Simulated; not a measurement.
CaGa2:

```xyz
3
Lattice="4.2389 0.0000 0.0000 -2.1194 3.6710 0.0000 0.0000 0.0000 4.4164" Properties=species:S:1:pos:R:3 pbc="T T T"
Ga    2.1194    1.2237    2.2082
Ga    0.0000    2.4473    2.2082
Ca    0.0000    0.0000    0.0000
```

The cell comes from a database or a generator and needn't be the stable form of this composition.

- Program: an electronic-structure code
- Task: relaxation of cell and atoms
- Functional: revPBE
- Potentials or basis: built-in PAW
- Cutoff: 420 eV (not typed: the program's choice for these potentials)
- k mesh: 7 × 7 × 6
- Occupations: fermi-dirac, width 0.05 eV
- Spin: no spin polarisation

At the start: volume 22.91 Å³/atom.

Q: How do energy, volume and symmetry change on relaxing?

A: It ends after 8 steps and the volume is 24.04 Å³/atom (+4.9 %); space group P6/mmm (No. 191, to 0.05 Å).

Step by step:
| step | energy change (eV) | largest force (eV/Å) | volume (Å³) |
| --- | --- | --- | --- |
| 1 | 0.0000 | 0.0000 | 68.72 |
| 2 | -0.0298 | 0.0000 | 71.63 |
| 3 | -0.0318 | 0.0000 | 72.46 |
| 4 | -0.0320 | 0.0000 | 72.52 |
| 5 | -0.0323 | 0.0000 | 72.42 |
| 6 | -0.0325 | 0.0000 | 72.18 |
| 7 | -0.0325 | 0.0000 | 72.11 |
| 8 | -0.0331 | 0.0000 | 72.11 |

Final structure:
```
Ga Ca
1.0
     4.33662    0.00000    0.00000
    -2.16831    3.75562    0.00000
     0.00000    0.00000    4.42774
Ga Ca
2 1
Direct
  0.66667 0.33333 0.50000
  0.33333 0.66667 0.50000
  0.00000 0.00000 0.00000
```

Caveat: the plane-wave basis is chosen anew once the cell has moved, so the energies of steps on either side of that aren't comparable; the PAW data sets come from PBE, with cores solved anew for the run's functional, which leaves a small shift of forces and pressure.

Timing: the revPBE cell relaxation behind this (3 atoms in its input) needed 8.2 s of wall time on 2 threads of Intel Xeon Platinum 8488C (Sapphire Rapids), with a peak memory of 0.44 GiB. Command: `dft run input.yaml --threads 2 --pin off --max-ram 5632MiB --backend cpu --events-out ev --progress --plain --runs-dir out`. The host was shared, so the time is rough. The program was a development build.
